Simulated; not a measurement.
## TiAu: what changed settings do

All trials start from this input:

```yaml
crystal:
  lattice:
    - [3.254, 0.0, 0.0]
    - [0.0, 3.254, 0.0]
    - [0.0, 0.0, 3.254]
  atoms:
    - { symbol: Ti, position: [0.5, 0.5, 0.5] }
    - { symbol: Au, position: [0.0, 0.0, 0.0] }
basis:
  ecutwfc: 420
kpoints:
  mp_grid: { grid: [8, 8, 8] }
hamiltonian:
  xc: pbe
scf:
  occupations: { method: gaussian, width: 0.1 }
output:
  forces: true
  stress: true
  eigenvalues: true
```

Command:

```bash
dft run input.yaml --threads 1 --pin off --max-ram 1331MiB --backend cpu --events-out ev --progress --plain --runs-dir out
```

The run converges in 6 SCF iterations on 35 irreducible k-points: pressure 1.19 GPa, no gap. It ran for 2.4 s on 1 thread of Arm Neoverse N1, on a shared host, peak memory 0.29 GiB.

The inputs are trials, many of them unsound on purpose. Their numbers show the effect of the settings and aren't properties of the material. Each trial's input is given as a difference from the reference's; energies are extrapolated to zero smearing where there is one, and pressure is positive in compression. Charged cells sit in a uniform background, and their pressures hang on that convention.

Trial 1:

```diff
+total_charge: 34
 basis:
-  ecutwfc: 420
+  ecutwfc: "30 Ry"
 scf:
+  max_iter: 71
```

How does this run end?

The program refuses the input:

```text
Error: inconsistent input (total_charge): 34 leaves -3.000 electrons of the 31 valence electrons — a charged cell must keep at least one electron
```

Next try, with these keys changed back:

```diff
-total_charge: 34
```

The run converges in 6 SCF iterations on 35 irreducible k-points: energy 0.19 meV per atom above the reference, pressure 1.20 GPa, no gap. It took 2.3 s. It warns that the cutoff lies under the recommended one, 420 eV for these potentials.

Trial 2:

```diff
+total_charge: 2
 basis:
-  ecutwfc: 420
+  ecutwfc: 580
```

What does the program give?

The run converges in 9 SCF iterations on 35 irreducible k-points: pressure 24.19 GPa (with the neutralising background of the charged cell), no gap. It took 5.2 s.

Trial 3:

```diff
 basis:
-  ecutwfc: 420
+  ecutwfc: 280
+  precision: f64
```

What happens?

The run converges in 6 SCF iterations on 35 irreducible k-points: energy 309 meV per atom above the reference, pressure 0.58 GPa, no gap. It took 1.8 s. It warns that the cutoff lies under the recommended one, 420 eV for these potentials.

Trial 4:

```diff
 crystal:
   lattice:
-    - [3.254, 0.0, 0.0]
-    - [0.0, 3.254, 0.0]
-    - [0.0, 0.0, 3.254]
+    - [3.254, 0.0, 0.0]
+    - [0.0, 3.254, 0.0]
+    - [3.254, 3.254, 0.0]
-basis:
-  ecutwfc: 420
+basis: {}
 hamiltonian:
-  xc: pbe
+  xc: blyp
 scf:
+  max_iter: 85
 output:
+  optics: { e_range: [0, 10], sigma: 0.2 }
```

What does the program give?

The program refuses the input:

```text
Error: invalid value for `crystal.lattice`: the lattice is degenerate (Ω = 0 Å³): its volume is under 1e-10 Å³
```

Trial 5:

```diff
 kpoints:
+  band_path: { path: [VBM, CBM], npoints: 5 }
 hamiltonian:
+  hubbard: { sites: [{ species: Ti, l: d, u_eff: 2.2 }] }
```

What happens?

The run converges in 10 SCF iterations on 35 irreducible k-points: pressure 3.13 GPa, no gap. It took 12 s. It warns that the count of filled bands differs between k-points. Under a U the state reached may not be the lowest.

Trial 6 (volume scaled):

```diff
 crystal:
   lattice:
-    - [3.254, 0.0, 0.0]
-    - [0.0, 3.254, 0.0]
-    - [0.0, 0.0, 3.254]
+    - [3.2755502969, 0.0, 0.0]
+    - [0.0, 3.2755502969, 0.0]
+    - [0.0, 0.0, 3.2755502969]
 basis:
-  ecutwfc: 420
+  ecutwfc: 400
 kpoints:
-  mp_grid: { grid: [8, 8, 8] }
+  mp_grid: { grid: [3, 8, 2] }
 hamiltonian:
-  xc: pbe
+  xc: pbesol
 scf:
+  n_extra_bands: 5
+  mixing: { ndim: 1 }
+  max_iter: 84
```

How does this run end?

The run converges in 24 SCF iterations on 20 irreducible k-points: pressure -7.25 GPa, no gap. It took 3.5 s. It warns that the cutoff lies under the recommended one, 420 eV for these potentials; that the mesh lowers the symmetry.